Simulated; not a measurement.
# HfTe2: the cost of one run

Program: an electronic-structure code. Level of theory: DFT PBE+D3(BJ), scalar-relativistic, plane waves, PAW. These are calculated values, not measurements.

6 further runs of the same task are left out: 6 set aside as unsound or not needed. Runs told in other sessions of the task aren't counted.

## Step 1: The structure to begin with

Symmetry: Cm, No. 8, monoclinic system. The conventional cell has a = 6.760 Å, b = 3.903 Å, c = 24.685 Å, α = 90.00°, β = 90.00°, γ = 90.00°. Te (site symmetry m) is surrounded by 3 Hf at 2.88 Å. Hf (site symmetry m) has 6 Te at 2.88 Å in its first shell of neighbours. Te (site symmetry m) has 3 Hf at 2.88 Å and 1 Te at 3.22 Å in its first shell of neighbours.

As a file:

```cif
data_structure
_symmetry_space_group_name_H-M 'P 1'
_symmetry_Int_Tables_number 1
_cell_length_a 3.9030
_cell_length_b 3.9030
_cell_length_c 24.6851
_cell_angle_alpha 90.000
_cell_angle_beta 90.000
_cell_angle_gamma 120.000
_cell_volume 325.66
loop_
_atom_site_label
_atom_site_type_symbol
_atom_site_fract_x
_atom_site_fract_y
_atom_site_fract_z
_atom_site_occupancy
Te1 Te 0.66667 0.33333 0.18230 1
Hf1 Hf 0.00000 0.00000 0.25506 1
Te2 Te 0.33333 0.66667 0.32783 1
Te3 Te 0.22222 0.77778 0.45463 1
Hf2 Hf 0.88889 0.11111 0.52740 1
Te4 Te 0.55556 0.44444 0.60016 1
```

This is the geometry of the first run shown, built on a cell relaxed beforehand with the same method.

## Step 2: Plan of the line

Atoms count from 1 in the order of the input.

The upper layer of a bilayer is slid along a line and lifted, both layers rigid.

The axes are (1) slide of the upper layer along the long diagonal of the hexagonal surface cell, from Te4 above Te3: 9 values from 0.00 to 6.01 Å, periodic; (2) distance between the facing planes of atoms: 6 values from 3.13 to 4.93 Å.

Nothing else is relaxed. Energies count from the two layers apart. Points are written as (first, second).

## Step 3: The run at (6.01 Å, 3.13 Å)

A dipole layer in the vacuum cancels the field that periodic copies would set up if the slab's two faces differ.

File input.yaml:

```yaml
crystal:
  lattice:
    - [3.9029809583, 0.0, 0.0]
    - [-1.9514904792, 3.3800806604, 0.0]
    - [0.0, 0.0, 24.6851090912]
  atoms:
    - { symbol: Te, position: [0.6666666667, 0.3333333333, 0.1822961358] }
    - { symbol: Hf, position: [0.0, 0.0, 0.2550637816] }
    - { symbol: Te, position: [0.3333333333, 0.6666666667, 0.3278314273] }
    - { symbol: Te, position: [1.2222222222, -0.2222222222, 0.4546285173] }
    - { symbol: Hf, position: [1.8888888889, 0.1111111111, 0.527396163] }
    - { symbol: Te, position: [1.5555555556, -0.5555555556, 0.6001638087] }
basis:
  ecutwfc: 420
kpoints:
  mp_grid: { grid: [9, 9, 1] }
hamiltonian:
  xc: pbe
  pseudopotentials: { kind: paw, paw: { folder: soft_1 } }
  dispersion: d3bj
scf:
  occupations: { method: gaussian, width: 0.1 }
output:
  forces: true
  eigenvalues: true
efield:
  axis: 3
  dipole_correction: true
  ramp_width: 0.04
```

Command:

```console
$ dft run input.yaml --threads 2 --pin off --max-ram 6144MiB --backend cpu --events-out ev --progress --plain --runs-dir out
```

Q: Estimate wall time and peak memory on 2 threads of Arm Neoverse N1, shared host.

About 55 s, with a peak of 0.79 GiB.
